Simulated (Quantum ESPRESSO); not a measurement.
Pd in Quantum ESPRESSO: convergence with SCF threshold

Crystal: Pd.

```
Pd
1.0
     2.78367    0.00000    0.00000
    -1.39183    2.41072    0.00000
     0.00000    0.00000    4.62889
Pd
2
Direct
  0.33333 0.66667 0.25000
  0.66667 0.33333 0.75000
```

This isn't the form of Pd at room conditions, which is fcc.

- Program: Quantum ESPRESSO 7.5
- Task: single point
- Functional: PBE
- Potentials or basis: SPMS 1.0 PBE
- Cutoff: 952 eV
- Density cutoff: 3810 eV
- k mesh: 11 × 11 × 6
- Occupations: cold, width 0.1 eV
- Spin: no spin polarisation

These are the settings of the first run; the series varies SCF threshold, with any setting tied to it.

Hardware: 1 thread of Arm Neoverse V2, on a shared host.

| SCF threshold | energy less the tightest run, at zero smearing (meV/atom) | SCF cycles | CPU time (s) | peak memory (GiB) |
| --- | --- | --- | --- | --- |
| 0.001 Ry | 0.05 | 4 | 18 | 0.09 |
| 0.0001 Ry | 0.05 | 4 | 18 | 0.09 |
| 1e-05 Ry | 0.00 | 5 | 21 | 0.09 |
| 1e-06 Ry | 0.00 | 7 | 29 | 0.09 |
| 1e-07 Ry | 0.00 | 7 | 28 | 0.09 |
| 1e-08 Ry | 0.00 | 7 | 28 | 0.09 |
| 1e-10 Ry | 0.00 | 9 | 35 | 0.09 |
| 1e-12 Ry | 0.00 | 11 | 39 | 0.09 |

Against the tightest run, the energy stays within 1 meV/atom from 0.001 Ry on. The tightest run that finished is the yardstick and may itself not be fully converged.
